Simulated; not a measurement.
# ZrO2 (Pnma): equation of state

How stiff is ZrO2 in PBE, and what volume does it want? The cell is scaled to several volumes.

All numbers are computed with an electronic-structure code; they aren't measurements. Logs are shortened: lines on timing, memory, paths and dates and some standing lists are left out, and cuts for length are marked.

### 1 The crystal as given

The structure is orthorhombic, space group Pnma (No. 62). The conventional cell has a = 7.666 Å, b = 3.448 Å, c = 5.426 Å, α = 90.00°, β = 90.00°, γ = 90.00°. Around Zr (site symmetry m) lie 7 O at 2.07 to 2.25 Å. Around O (site symmetry m) lie 4 Zr at 2.15 to 2.25 Å. Around O (site symmetry m) lie 3 Zr at 2.07 to 2.12 Å.

Measurements of this composition are mostly on another form, of space group No. 14.

### 2 Single point, PBE, 11.23 Å³/atom (volume scaled by 0.94)

File input.yaml:

```yaml
crystal:
  lattice:
    - [7.5095973587, 0.0, 0.0]
    - [0.0, 3.3774060632, 0.0]
    - [0.0, 0.0, 5.3150778644]
  atoms:
    - { symbol: Zr, position: [0.1695677, 0.75, 0.85604599] }
    - { symbol: Zr, position: [0.6695677, 0.75, 0.64395401] }
    - { symbol: Zr, position: [0.3304323, 0.25, 0.35604599] }
    - { symbol: Zr, position: [0.8304323, 0.25, 0.14395401] }
    - { symbol: O, position: [0.89001977, 0.75, 0.89155425] }
    - { symbol: O, position: [0.64336367, 0.25, 0.86905084] }
    - { symbol: O, position: [0.14336367, 0.25, 0.63094916] }
    - { symbol: O, position: [0.39001977, 0.75, 0.60844575] }
    - { symbol: O, position: [0.60998023, 0.25, 0.39155425] }
    - { symbol: O, position: [0.85663633, 0.75, 0.36905084] }
    - { symbol: O, position: [0.35663633, 0.75, 0.13094916] }
    - { symbol: O, position: [0.10998023, 0.25, 0.10844575] }
hamiltonian:
  xc: pbe
  pseudopotentials: { kind: paw }
kpoints:
  mp_grid: { grid: [4, 8, 5] }
scf:
  occupations: { method: fermi_dirac, width: 0.05 }
output:
  forces: true
  stress: true
  eigenvalues: true
  write_density: true
  write_potential: true
  elf: true
  volumetric_format: npy
```

Potentials or basis: built-in PAW.

Command:

```
dft run input.yaml --threads 4 --pin off --max-ram 11264MiB --backend cpu --events-out ev --progress --plain --runs-dir out
```

The program printed:

```text
Warning: RAYON_NUM_THREADS=4 ignored (pool sized by the plan → 4); use --threads N
Engine: dft, aarch64-unknown-linux-gnu
Pseudopotentials: kind: paw
Pseudopotential: Zr, paw, valence charge 12, recommended cutoff 420 eV (normal), Zr.paw
Pseudopotential: O, paw, valence charge 6, recommended cutoff 420 eV (normal), O.paw
Functional definition: PBE
  parameter kappa = 0.804
  parameter beta = 0.06672455060314922
  exchange = pbe_x(kappa = kappa, mu = beta*pi^2/3)
  correlation = pbe_c(beta = beta)
Crystal: 12 atoms, lattice volume = 134.806 Å³
Basis set: ecut = 420 eV, 2643 PW (Γ), exchange–correlation on 108×48×72 points (8 copies of the dense FFT grid, shifted against one another)
Bands: 60, of which v1, the nominal top of the filled ones, is band 48 counted from 1 (47 counted from 0)
Symmetry: 8 space group operations
Space group: Pnma (ITA 62), of the structure as read, at distance tolerance 5.1e-5 Å
k-points: 45 of 160
Non-local potential: Zr, projectors of the file, l = 0: 3, l = 1: 2, l = 2: 2, l = 3: 2
Non-local potential: O, projectors of the file, l = 0: 2, l = 1: 2, l = 2: 1
PAW form: soft (Blöchl's): semilocal exchange-correlation on the pseudo side does not see the compensation charge
PAW one-centre angular grid: Zr, 590 points (default); XC on 64 Gauss nodes
PAW one-centre angular grid: O, 110 points (default); XC on 64 Gauss nodes
Initial density: superposition of atomic densities (neutral atoms: chi_scale 0, normalization atom), corrected by the library's trained network
Initial wavefunctions: pseudopotential atomic-orbital guess
Functional: x = pbe(κ = 0.804, μ = 0.2195149727645171), c = pbe(β = 0.06672455060314922)
SCF iter   1: F=—  HF=-21295.258052 eV  |F-HF|=—  |Δ(HF+E_count)|=         —  Δρ=3.31e-3  dr2=5.44e-3  ethr=1.77e-3  ⟨swp⟩=5.8  Hψ=10477  notcnv=0  defer=6
preconditioner: auto → Resta (q_TF=auto, 2.578 Å⁻¹)  ε∞=4.1  [insulator: Δε(μ)=4.364 eV  Ē_g=17.130 eV  σ=0.050 eV  W_gap=1.00  n_scr=44 (ndim 8)  ℏωp=30.0 eV  f_vac=0.028  D(μ)=0.00/eV (n_scr^D=0)  ε∞_Penn≈4.1]
SCF iter   2: F=—  HF=-21295.259760 eV  |F-HF|=—  |Δ(HF+E_count)|=   1.71e-3  Δρ=1.83e-3  dr2=1.19e-3  ethr=5.66e-6  ⟨swp⟩=2.0  Hψ=5284  notcnv=0  defer=23
SCF iter   3: F=—  HF=-21295.261317 eV  |F-HF|=—  |Δ(HF+E_count)|=   1.56e-3  Δρ=6.90e-4  dr2=3.55e-4  ethr=1.24e-6  ⟨swp⟩=2.2  Hψ=4072  notcnv=0  defer=23
SCF iter   4: F=—  HF=-21295.261532 eV  |F-HF|=—  |Δ(HF+E_count)|=   2.16e-4  Δρ=1.02e-4  dr2=6.47e-6  ethr=3.70e-7  ⟨swp⟩=2.2  Hψ=3955  notcnv=0  defer=23
SCF iter   5: F=—  HF=-21295.261446 eV  |F-HF|=—  |Δ(HF+E_count)|=   8.62e-5  Δρ=5.01e-5  dr2=2.34e-6  ethr=6.74e-9  ⟨swp⟩=2.0  Hψ=4450  notcnv=0  defer=23
SCF iter   6: F=-21295.261447 eV  HF=-21295.261447 eV  |F-HF|=6.08e-8  |Δ(HF+E_count)|=   3.02e-7  Δρ=9.48e-6  dr2=7.61e-8  ethr=1.04e-10  ⟨swp⟩=13.0  Hψ=19903  notcnv=0
SCF 1 converged in 6 iterations: F = -21295.261447 eV  dr2 = 7.61e-8
SCF converged after 6 iterations
Free energy (F): -21295.261447 eV
Harris-Foulkes:  -21295.261447 eV  (|F-HF|=6.08e-8)
Internal energy: -21295.261447 eV  (E = F + TS)
E sigma→0 (E₀):  -21295.261447 eV
Fermi energy:    13.152280 eV
--- Per-component energies (eV) ---
  E_band       = -302.005523
  E_kinetic    = 2773.623646
  E_local      = -5111.211565  (includes V_loc(G=0)·N_el)
  E_nonlocal   = 686.888431
  E_hartree    = 1744.921085
  E_xc         = -1253.098025
  E_vxc        = -1538.329652  (∫ρ·V_xc dr)
  E_paw        = -13078.058596  (= ΣΔE_a)
  E_vpaw       = -602.847331  (= ΣTr[D̂ρ^β])
  E_aug_tail   = 0.020015  (compensation charges beyond the density's cutoff)
  E_ewald      = -7058.346437
  E_smearing   = -0.000000  (= −TS)
  E_closure    = -0.000000  (closes the sum)
  Σ components = -21295.261447   (vs F -21295.261447, Δ=0.00e0)
--- Forces (eV/Å), atoms counted from 1 ---
  atom   1  Zr    -0.02245634     0.00000000    -0.02080072
  atom   2  Zr    -0.02245634    -0.00000000     0.02080072
  atom   3  Zr     0.02245634     0.00000000    -0.02080072
  atom   4  Zr     0.02245634    -0.00000000     0.02080072
  atom   5  O      0.05828744     0.00000000    -0.18503631
  atom   6  O     -0.71449156    -0.00000000     0.27946489
  atom   7  O     -0.71449156     0.00000000    -0.27946489
  atom   8  O      0.05828744    -0.00000000     0.18503631
  atom   9  O     -0.05828744     0.00000000    -0.18503631
  atom  10  O      0.71449156    -0.00000000     0.27946489
  atom  11  O      0.71449156     0.00000000    -0.27946489
  atom  12  O     -0.05828744    -0.00000000     0.18503631
  max |Σ_I F_I| component: 6.25e-17 eV/Å
--- Stress (GPa, compression-positive) ---
       19.323243      -0.000000      -0.000000
       -0.000000      19.876659       0.000000
       -0.000000       0.000000      19.322434
  P = ⅓ Tr σ = 19.5074 GPa (195.074 kbar)
--- Band table (eV; the first three rows and the last of 45) ---
  k-point 0: bands = ["-36.1055", "-36.0688", "-36.0223", "-35.9983", "-15.0202", "-14.9332", "-14.6145", "-14.3911", "-14.3711", "-14.1522", "-14.0850", "-14.0783", "-14.0071", "-13.9739", "-13.9586", "-13.9149", "-6.6826", "-5.7462", "-5.5303", "-5.0178", "-4.9758", "-4.8517", "-4.4216", "-4.3232", "6.0112", "6.1108", "6.3268", "6.4551", "6.7085", "6.7814", "6.8142", "7.7918", "8.4201", "8.5137", "8.6375", "8.6644", "8.6957", "8.9576", "9.0871", "9.4396", "9.9361", "10.1858", "10.2018", "10.3176", "10.3730", "10.3835", "10.3984", "10.6763", "15.3279", "15.8064", "15.8557", "16.0971", "16.1762", "16.2346", "17.0723", "17.4882", "18.0140", "18.0169", "18.0406", "18.2287"]
  k-point 1: bands = ["-36.0977", "-36.0621", "-36.0304", "-36.0050", "-15.0004", "-14.8582", "-14.5599", "-14.5461", "-14.2939", "-14.1353", "-14.0960", "-14.0760", "-14.0630", "-13.9911", "-13.9753", "-13.9308", "-6.5215", "-5.7290", "-5.5605", "-5.1378", "-4.9799", "-4.7436", "-4.6307", "-4.2506", "5.9802", "6.4967", "6.5708", "6.5804", "6.7887", "6.8017", "6.9054", "7.6321", "8.1115", "8.3072", "8.3682", "8.3966", "8.8210", "9.0905", "9.3717", "9.4475", "9.8326", "9.9031", "9.9465", "10.2954", "10.4151", "10.4290", "10.4549", "10.5911", "15.5217", "15.7744", "15.7929", "16.1938", "16.2505", "16.2925", "16.8870", "17.4151", "17.7982", "18.0761", "18.2722", "18.4403"]
  k-point 2: bands = ["-36.0771", "-36.0514", "-36.0444", "-36.0225", "-14.9141", "-14.7560", "-14.6661", "-14.4241", "-14.3843", "-14.2199", "-14.0911", "-14.0549", "-14.0360", "-14.0262", "-14.0227", "-13.9723", "-6.1143", "-5.7042", "-5.6467", "-5.4462", "-4.9607", "-4.8576", "-4.5153", "-4.3162", "6.2383", "6.6084", "6.9382", "7.0162", "7.1007", "7.1901", "7.2723", "7.3961", "7.4760", "7.6224", "8.0816", "8.1404", "8.9735", "8.9760", "9.1145", "9.3702", "9.6251", "9.7031", "10.1611", "10.1795", "10.3465", "10.4693", "10.4943", "10.5310", "15.7231", "15.7315", "15.9648", "16.3747", "16.4411", "16.4464", "16.5285", "17.1841", "17.3676", "17.5279", "18.7657", "18.9973"]
  k-point 44: bands = ["-36.0130", "-36.0130", "-36.0130", "-36.0130", "-14.9343", "-14.9343", "-14.9343", "-14.9343", "-14.3018", "-14.3018", "-14.3018", "-14.3018", "-14.1080", "-14.1080", "-14.1080", "-14.1080", "-5.4835", "-5.4835", "-5.4835", "-5.4835", "-4.5789", "-4.5789", "-4.5789", "-4.5789", "6.7383", "6.7383", "6.7383", "6.7383", "7.2241", "7.2241", "7.2241", "7.2241", "8.6825", "8.6825", "8.6825", "8.6825", "9.0974", "9.0974", "9.0974", "9.0974", "9.6337", "9.6337", "9.6337", "9.6337", "10.5251", "10.5251", "10.5251", "10.5251", "15.9431", "15.9431", "15.9431", "15.9431", "17.0382", "17.0382", "17.0382", "17.0382", "18.2357", "18.2357", "18.2357", "18.2357"]
```

rho_z.tsv:

```text
# z_ang	rho[e/angstrom^3]
# format = dft-planar-average/11
# lattice	7.509597359	0.000000000	0.000000000
# lattice	0.000000000	3.377406063	0.000000000
# lattice	0.000000000	0.000000000	5.315077864
# sites	12
# site	40	1.273385152	2.533054547	4.549951092
# site	40	5.028183831	2.533054547	3.422665704
# site	40	2.481413527	0.844351516	1.892412160
# site	40	6.236212207	0.844351516	0.765126772
# site	8	6.683690114	2.533054547	4.738680259
# site	8	4.831402117	0.844351516	4.619072883
# site	8	1.076603438	0.844351516	3.353543914
# site	8	2.928891435	2.533054547	3.233936538
# site	8	4.580705924	0.844351516	2.081141327
# site	8	6.432993921	2.533054547	1.961533951
# site	8	2.678195242	2.533054547	0.696004982
# site	8	0.825907245	0.844351516	0.576397605
0.000000	4.688764e-1
0.147641	5.239730e-1
0.295282	6.601986e-1
0.442923	8.039562e-1
0.590564	8.864033e-1
0.738205	8.839316e-1
[... 28 lines left out ...]
5.019796	6.601986e-1
5.167437	5.239730e-1
```

It took 6.6 s on 4 threads of Arm Neoverse V2, shared host; peak memory 0.67 GiB.

Results:

```yaml
Free_energy: -21295.2614 eV
Pressure: 19.5 GPa
Largest_force: 0.767 eV/Å
Band_gap_on_the_k_mesh: 4.37 eV, indirect (least direct gap 4.57 eV)
```

Caveat: odd divisions of the mesh miss points on the zone boundary, where band edges often lie, so the gap on the mesh can be too wide; the pressure holds a Pulay correction of +0.7 GPa for the finite cutoff.

### 3 Single point, PBE, 11.47 Å³/atom (volume scaled by 0.96)

Changes to input.yaml since step 2:

```diff
@@ -2,5 +2,5 @@
   lattice:
-    - [7.5095973587, 0.0, 0.0]
-    - [0.0, 3.3774060632, 0.0]
-    - [0.0, 0.0, 5.3150778644]
+    - [7.5624835896, 0.0, 0.0]
+    - [0.0, 3.4011913966, 0.0]
+    - [0.0, 0.0, 5.3525092234]
   atoms:
```

Potentials or basis: built-in PAW.

Command:

```
dft run input.yaml --threads 4 --pin off --max-ram 11264MiB --backend cpu --events-out ev --progress --plain --runs-dir out
```

Wall time 6.7 s (4 threads of Arm Neoverse V2, shared host); peak memory 0.67 GiB.

It converged, with:

```yaml
Free_energy: -21295.5564 eV
Pressure: 13.5 GPa
Largest_force: 0.520 eV/Å
Band_gap_on_the_k_mesh: 4.29 eV, indirect (least direct gap 4.50 eV)
```

Caveat: odd divisions of the mesh miss points on the zone boundary, where band edges often lie, so the gap on the mesh can be too wide; the pressure holds a Pulay correction of +0.7 GPa for the finite cutoff.

(Continued in part 2 of 2.)
